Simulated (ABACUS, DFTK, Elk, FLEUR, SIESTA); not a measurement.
**Fitting the PBEsol energy curve of PbS**

It takes space group Fm-3m (No. 225, cubic). Conventional cell: a = 5.931 Å, b = 5.931 Å, c = 5.931 Å, α = 90.00°, β = 90.00°, γ = 90.00°. Around Pb (site symmetry m-3m) lie 6 S at 2.97 Å. S (site symmetry m-3m) has 6 Pb at 2.97 Å as nearest neighbours.

The cell was scaled at fixed shape and fractions and run with SIESTA, files PseudoDojo sr-pbesol-0.4.1-standard, DZP (energy shift 0.003 Ry; two zetas on semicore shells); PBEsol, k mesh 8 × 8 × 8 on the cell of 2 atoms, fermi-dirac occupations of 0.05 eV, no spin polarisation, no spin-orbit coupling. Energies are those that the program minimises, any entropy of the smearing included.

```csv
V (Å³/atom),energy over the lowest row (meV/atom)
24.5206,18.909
25.0423,8.106
25.5641,1.938
26.0858,0.000
26.6075,1.944
27.1292,?
27.6509,15.828
```

Fit the third-order Birch-Murnaghan form, give V0, B0 and B′, and predict the energy left open.

With y = (V0/V)^(2/3), E = E0 + (9 V0 B0/16) [(y - 1)³ B′ + (y - 1)² (6 - 4y)]. Least squares through the rows shown give V0 = 26.0781 Å³/atom, E0 = 0.019 meV, B0 = 58.83 GPa (1 eV/Å³ = 160.218 GPa) and B′ = 3.94, with a largest miss of 0.019 meV. At V = 27.1292 the form with these constants gives 7.306 meV; the run gave 7.354 meV an atom. Other set-ups at this level, from all their volumes (Å³/atom, GPa): ABACUS, PseudoDojo NC SR 0.4.1 PBEsol standard, plane waves: V0 25.720, B0 59.34; DFTK, PseudoDojo SR PBEsol 0.4.1 standard (PBEsol): V0 25.722, B0 59.34; Elk, all-electron APW+lo, large basis: V0 25.720, B0 59.14; FLEUR, all-electron, FLAPW: V0 25.715, B0 59.15. Measured volume: 26.15 Å³/atom at 300 K (a printed reference work), so the fit lies -0.3 % from it. The runs are for a static lattice.

Wall time of the runs with 2 atoms in the input, where recorded: PBEsol equation of state in SIESTA, 2.6 min on one thread. They ran on Intel Xeon processors. The hosts were shared with other jobs.
